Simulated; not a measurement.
**Ti₂Ga: enthalpy against pressure**

Ti₂Ga, P6_3/mmc, a = 4.475 Å, c = 5.386 Å. The structure is a COD entry; whether it is the stable form wasn't checked. The program: PBEsol, PAW, 420 eV, Γ-centred 12×12×8 mesh on 6 atoms, Gaussian smearing 0.10 eV; no spin polarisation. Cell and atoms are relaxed at each pressure, and no other structure is tried, so the rows at high pressure may lie past a change of phase. y is the enthalpy over the state at zero pressure; there V0 = 15.568 Å³/atom. The pressures are the targets, met within 0.03 GPa.

```tsv
P (GPa)	y (eV/atom)
-3.0	-0.2949
0.0	0.0000
3.0	0.2882
8.0	0.7555
15.0	1.3862
30.0	?
60.0	5.0027
```

Problem. Fit y = c1 P + c2 P² + c3 P³ to the other rows, say what c1 and c2 mean, and predict the missing value.

Solution. Least squares on the rows shown. y = 0.097110 P − 0.00034221 P² + 1.8892×10⁻⁶ P³. Since dH/dP = V, c1 is V0: 0.097110 eV/GPa × 160.2 = 15.557 Å³ against 15.568; c2 = −V0/(2B0) gives B0 = 142 GPa, where a Birch–Murnaghan fit to the volumes of the same runs (not shown) gives 131 GPa: a cubic over this range folds the higher terms into c2. At P = 30.0 the fit asked for gives 2.6563 eV/atom. The run gave 2.6639 eV/atom, so the fit is 0.0076 eV/atom too low, 0.14 % of the span of the series, against an rms of 0.0003 eV/atom on the fitted rows. With a term in P⁴ added, a fit to the same known rows predicts 2.6674 eV/atom, a smaller miss on the other side.

Run times: 7 of the runs behind this (inputs of 6 atoms) needed 80 s to 4 min of wall time each (median 87 s), on one thread of Arm Neoverse V1 or Arm Neoverse V2. Of these: PBEsol cell relaxation, 4 min. Launch command: `dft run input.yaml --threads 1 --pin off --max-ram 2560MiB --backend cpu --events-out ev --progress --plain --runs-dir out`. The hosts were shared, and the program was a development build.
